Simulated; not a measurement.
## A series in volume scale on WS₂

Periodic Kohn-Sham DFT of a crystal at fixed atoms, scaled to volume_scale times the given cell; pressure positive in compression, energy less spherical unpolarised free atoms, largest_vzz the field gradient of largest size among the nuclei. The results are calculated, by an electronic-structure code.

The cell before it is scaled or strained (space group R3m, No. 160):
```
WS2
1.0
      1.5790     0.9116     6.1633
     -1.5790     0.9116     6.1633
      0.0000    -1.8233     6.1633
W S
1 2
Direct
  0.00000 0.00000 0.00000
  0.75030 0.75030 0.75030
  0.58100 0.58100 0.58100
```

Settings of every row: method all-electron LAPW; functional PBE; relativity scalar; k mesh 13x13x13; filling fermi-dirac; smearing width 0.08 eV; basis error target 0.5 meV/atom; nucleus gaussian.

Atom start moment: 0 on all atoms.

Limits: a layered crystal: even scaling strains the bonds within the layers, so this curve is stiffer than the crystal under pressure; no spin-orbit coupling on heavy atoms.

```csv
row,volume scale,V (Å³/atom),energy less free atoms (eV/atom),pressure (GPa)
1,0.94,16.679,-7.2747,17.021
2,0.96,17.034,-7.3072,12.455
3,0.98,17.389,-7.3301,8.343
4,0.99,17.566,-7.3383,6.443
5,1,17.744,-7.3444,4.64
6,1.01,17.921,-7.3486,2.93
7,1.02,18.099,-7.351,1.305
8,1.04,18.454,-7.3505,-1.698
9,1.06,18.808,?,?
```

Question: what energy less free atoms and pressure should row 9 give?

Worked fit of energy less free atoms. Take u = (V_r/V)^(2/3) − 1 with V_r = 17.655 Å³ an atom, which is twice the finite (Eulerian) strain; such expansions in the strain, on which the Birch-Murnaghan equation of state is built, carry the rest volume and the bulk modulus. The shown rows have u = 0.03864, 0.02416, 0.01017, 0.00337, -0.00335, -0.00992, -0.01642, -0.02908. Least squares give energy less free atoms = −7.3416 + 0.9174 × u + 21.049 × u² eV/atom; a straight line predicts inner rows, each left out in turn, worse (root mean square 0.0072 against 4.1e-05 eV/atom). The rows lie off it by 0.0000, -0.0001, 0.0000, 0.0000, 0.0000, 0.0000, 0.0000, 0.0000. Its lowest point lies at u = -0.0218, or V = 18.25 Å³ an atom, and the curvature there gives the bulk modulus at fixed shape and fractions, B = (4/9)(1 + u)² E″(u)/V = 157 GPa. Letting shape and atoms relax would as a rule lower it, by much in layered, chain or molecular crystals. The withheld row has u = -0.0413, so the fit gives −7.3416 + 0.9174 × (-0.0413) + 21.049 × (-0.0413)² = -7.3436 eV/atom.

The calculation gave -7.3436 eV/atom. The fit meets it to the printed digit. This row lies beyond the range of the fit.

Worked fit of pressure. Take u = (V_r/V)^(2/3) − 1 with V_r = 17.655 Å³ an atom, which is twice the finite (Eulerian) strain; such expansions in the strain, on which the Birch-Murnaghan equation of state is built, carry the rest volume and the bulk modulus. The shown rows have u = 0.03864, 0.02416, 0.01017, 0.00337, -0.00335, -0.00992, -0.01642, -0.02908. Least squares give pressure = 5.5308 + 269.054 × u + 716.39 × u² + 422 × u³ GPa; a parabola predicts inner rows, each left out in turn, worse (root mean square 0.0047 against 0.0025 GPa). The rows lie off it by 0.000, 0.000, 0.001, -0.003, 0.003, -0.002, 0.001, 0.000. The pressure vanishes at u = -0.0218, or V = 18.25 Å³ an atom, and there the bulk modulus at fixed shape and fractions is B = −V dP/dV = (2/3)(1 + u) dP/du = 155 GPa. Letting shape and atoms relax would as a rule lower it, by much in layered, chain or molecular crystals. The withheld row has u = -0.0413, so the fit gives 5.5308 + 269.054 × (-0.0413) + 716.39 × (-0.0413)² + 422 × (-0.0413)³ = -4.389 GPa.

The calculation gave -4.403 GPa. The fit lies 0.014 GPa (0.065 % of the column's range) above it; its largest miss of a shown row is 0.003 GPa. This row lies beyond the range of the fit.

Run times: 9 timed runs behind this (inputs of 3 atoms) took 2.4 to 5.8 min of wall time each (median 4.3 min), on one thread of various Arm Neoverse and Intel Xeon processors. Launch command: `dft run input.yaml --threads 1 --pin off --max-ram 4096MiB --backend cpu --events-out ev --progress --plain --runs-dir out`. The hosts were shared with other jobs. The program was a development build.
